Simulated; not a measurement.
# CoTe: the cost of one run

Program: an electronic-structure code. Level of theory: DFT LDA+U (U_eff = 4 eV on Co d), plane waves, PAW. These are calculated values, not measurements.

The COD entry's cell or inner coordinates are ideal or old and differ from later refinements, so a difference from it is no clean test against experiment.

2 further runs of the same task are left out: 2 that didn't finish.

## (1) The starting structure

The structure is hexagonal, space group P6_3/mmc (No. 194). The conventional cell has a = 3.886 Å, b = 3.886 Å, c = 5.360 Å, α = 90.00°, β = 90.00°, γ = 120.00°. Co (site symmetry -3m) is surrounded by 6 Te at 2.61 Å and 2 Co at 2.68 Å. Te (site symmetry -6m2) has 6 Co at 2.61 Å as nearest neighbours.

Structure file:

```xyz
4
Lattice="3.8860 0.0000 0.0000 -1.9430 3.3654 0.0000 0.0000 0.0000 5.3600" Properties=species:S:1:pos:R:3 pbc="T T T"
Co    0.0000    0.0000    0.0000
Co    0.0000    0.0000    2.6800
Te    0.0000    2.2436    1.3400
Te    1.9430    1.1218    4.0200
```

An earlier series on this cell reached its lowest free state from «ferromagnetic start, free, natural orbitals of the symmetric run filled by rank», perhaps among other starts.

## (2) Antiferromagnetic start, free

input.yaml reads:

```yaml
crystal:
  lattice:
    - [3.88599829, 0.0, 0.0]
    - [-1.94299915, 3.36537324, 0.0]
    - [0.0, 0.0, 5.36000047]
  atoms:
    - { symbol: Co, position: [0.0, 0.0, 0.0], spin: 3.0 }
    - { symbol: Co, position: [0.0, 0.0, 0.5], spin: -3.0 }
    - { symbol: Te, position: [0.3333333333, 0.6666666667, 0.25] }
    - { symbol: Te, position: [0.6666666667, 0.3333333333, 0.75] }
basis:
  ecutwfc: 420
  ecutrho_ratio: 4
kpoints:
  mp_grid: { grid: [6, 6, 4] }
hamiltonian:
  xc: lda
  hubbard:
    sites:
      - { site: 0, l: d, u_eff: 4.0, starting_ns: [{ spin: up, occupation_matrix: s0up }, { spin: down, occupation_matrix: s0down }] }
      - { site: 1, l: d, u_eff: 4.0, starting_ns: [{ spin: up, occupation_matrix: s1up }, { spin: down, occupation_matrix: s1down }] }
    occupation_matrices:
      s0up:
        matrix:
          - [0.97, 0.0, 0.0, 0.0, 0.0]
          - [0.0, 0.97, 0.0, 0.0, 0.0]
          - [0.0, 0.0, 0.97, 0.0, 0.0]
          - [0.0, 0.0, 0.0, 0.97, 0.0]
          - [0.0, 0.0, 0.0, 0.0, 0.97]
      s0down:
        matrix:
          - [0.02, 0.0, 0.0, 0.0, 0.0]
          - [0.0, 0.33095, 0.0, 0.0, -0.44577]
          - [0.0, 0.0, 0.33095, -0.44577, 0.0]
          - [0.0, 0.0, -0.44577, 0.65905, 0.0]
          - [0.0, -0.44577, 0.0, 0.0, 0.65905]
      s1up:
        matrix:
          - [0.02, 0.0, 0.0, 0.0, 0.0]
          - [0.0, 0.33095, 0.0, 0.0, 0.44577]
          - [0.0, 0.0, 0.33095, 0.44577, 0.0]
          - [0.0, 0.0, 0.44577, 0.65905, 0.0]
          - [0.0, 0.44577, 0.0, 0.0, 0.65905]
      s1down:
        matrix:
          - [0.97, 0.0, 0.0, 0.0, 0.0]
          - [0.0, 0.97, 0.0, 0.0, 0.0]
          - [0.0, 0.0, 0.97, 0.0, 0.0]
          - [0.0, 0.0, 0.0, 0.97, 0.0]
          - [0.0, 0.0, 0.0, 0.0, 0.97]
    ns_hold: { iters: 8 }
scf:
  occupations: { method: gaussian, width: 0.05 }
  lower_state_search: "off"
  max_iter: 150
output:
  forces: true
  stress: true
  eigenvalues: true
  populations: true
  hubbard: { sites: [{ site: 0, l: d }, { site: 1, l: d }] }
  write_density: true
  write_potential: true
  elf: true
  volumetric_format: npy
magnetization:
  spin_polarized: true
```

The typed matrices put 0.97 on the chosen orbitals and 0.02 on the others, and are held for 8 cycles.

On the command line:

```
$ dft run input.yaml --threads 2 --pin off --max-ram 3072MiB --backend cpu --events-out ev --progress --plain --runs-dir out
```

Q: Estimate wall time and peak memory on 2 threads of Arm Neoverse V1, shared host.

About 16 s, with a peak of 0.46 GiB.
